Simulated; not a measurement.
# Migration of O in ZnS

The calculation used an electronic-structure code, DFT PBE, scalar-relativistic, plane waves, PAW. Run with 420 eV cutoff, 2×2×2 k-mesh, Gaussian smearing of 0.02 eV, no spin polarisation.

Host crystal, relaxed:

```
Zn S
1.0
     1.92310    1.11030    9.44929
    -1.92310    1.11030    9.44929
     0.00000   -2.22061    9.44929
Zn S
3 3
Direct
  0.99997 0.99997 0.99997
  0.22225 0.22225 0.22225
  0.44453 0.44453 0.44453
  0.08330 0.08330 0.08330
  0.52785 0.52785 0.52785
  0.30543 0.30543 0.30543
```

In a supercell of 18 host sites, interstitial O hops to an equivalent place, moving 1.32 Å between the relaxed ends. Climbing-image nudged elastic band at fixed cell with images 0 (start) to 4 (end), the path measured over all atoms, converged to 0.05 eV/Å; the order of the saddle wasn't checked, and the small cell leaves errors of about a tenth of an eV.

Supercell rows in host cell vectors: -1 -1 2; 1 -2 1; 0 0 1. O was set at (0.700, 0.700, 0.725) of the host cell.

At the relaxed start O has 1 S at 1.66 Å, 1 Zn at 1.96 Å, 1 Zn at 2.16 Å, 1 S at 2.97 Å.

Q: What barrier does the band give, and what surrounds the atom at the top?

A: 0.11 eV at image 2, where O has 1 S at 1.61 Å, 1 Zn at 1.91 Å, 2 Zn at 2.84 Å, 2 S at 3.01 Å.

Cost: 1 run of about 9.1 core-minutes, on Arm Neoverse V1 (shared hosts).